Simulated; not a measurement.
Input and command of a plane-wave DFT calculation:

```yaml
crystal:
  lattice:
    - [5.1704883934, 2.9851828658, 8.2686184609]
    - [-5.1704883934, 2.9851828658, 8.2686184609]
    - [0.0, -5.9703657315, 8.268618461]
  atoms:
    - { symbol: Re, position: [0.3621005135, 0.3621005135, 0.1262503154] }
    - { symbol: Re, position: [0.3621005135, 0.1262503154, 0.3621005135] }
    - { symbol: Re, position: [0.1262503154, 0.3621005135, 0.3621005135] }
    - { symbol: Re, position: [0.8737496846, 0.6378994865, 0.6378994865] }
    - { symbol: Re, position: [0.6378994865, 0.6378994865, 0.8737496846] }
    - { symbol: Re, position: [0.6378994865, 0.8737496846, 0.6378994865] }
    - { symbol: Cl, position: [0.1284872809, 0.1284872809, 0.5960904918] }
    - { symbol: Cl, position: [0.1284872809, 0.5960904918, 0.1284872809] }
    - { symbol: Cl, position: [0.5960904918, 0.1284872809, 0.1284872809] }
    - { symbol: Cl, position: [0.4039095082, 0.8715127191, 0.8715127191] }
    - { symbol: Cl, position: [0.8715127191, 0.8715127191, 0.4039095082] }
    - { symbol: Cl, position: [0.8715127191, 0.4039095082, 0.8715127191] }
    - { symbol: Cl, position: [0.5159985355, 0.8341954229, 0.5159985355] }
    - { symbol: Cl, position: [0.5159985355, 0.5159985355, 0.8341954229] }
    - { symbol: Cl, position: [0.8341954229, 0.5159985355, 0.5159985355] }
    - { symbol: Cl, position: [0.1658045771, 0.4840014645, 0.4840014645] }
    - { symbol: Cl, position: [0.4840014645, 0.1658045771, 0.4840014645] }
    - { symbol: Cl, position: [0.4840014645, 0.4840014645, 0.1658045771] }
    - { symbol: Cl, position: [0.7002124415, 0.0162131264, 0.7002124415] }
    - { symbol: Cl, position: [0.7002124415, 0.7002124415, 0.0162131264] }
    - { symbol: Cl, position: [0.0162131264, 0.7002124415, 0.7002124415] }
    - { symbol: Cl, position: [0.9837868736, 0.2997875585, 0.2997875585] }
    - { symbol: Cl, position: [0.2997875585, 0.9837868736, 0.2997875585] }
    - { symbol: Cl, position: [0.2997875585, 0.2997875585, 0.9837868736] }
basis:
  ecutwfc: 420
kpoints:
  mp_grid: { grid: [3, 3, 3] }
hamiltonian:
  xc: pbe
scf:
  occupations: { method: gaussian, width: 0.02 }
output:
  forces: true
  stress: true
  eigenvalues: true
relax:
  adjacent_minimum: "off"
  f_tol: 0.01
  max_steps: 80
  cell: { stress_tol: 0.05 }
```

```bash
dft run input.yaml --threads 4 --pin off --max-ram 10240MiB --backend cpu --events-out ev --progress --plain --runs-dir out
```

Processor: Intel(R) Xeon(R) 6975P-C (Granite Rapids), 4 threads, on a host shared with other jobs.

Question: Estimate time, memory and problem size.

Answer: About 14 s on 4 threads of Intel(R) Xeon(R) 6975P-C (Granite Rapids) (shared host), peak memory 2.4 GiB. It solves 132 bands at 6 k points (the mesh reduced by the symmetry that the task leaves, which can be less than the crystal's) with about 14937 plane waves (on the last cell), in 15 SCF iterations over 2 ionic steps.
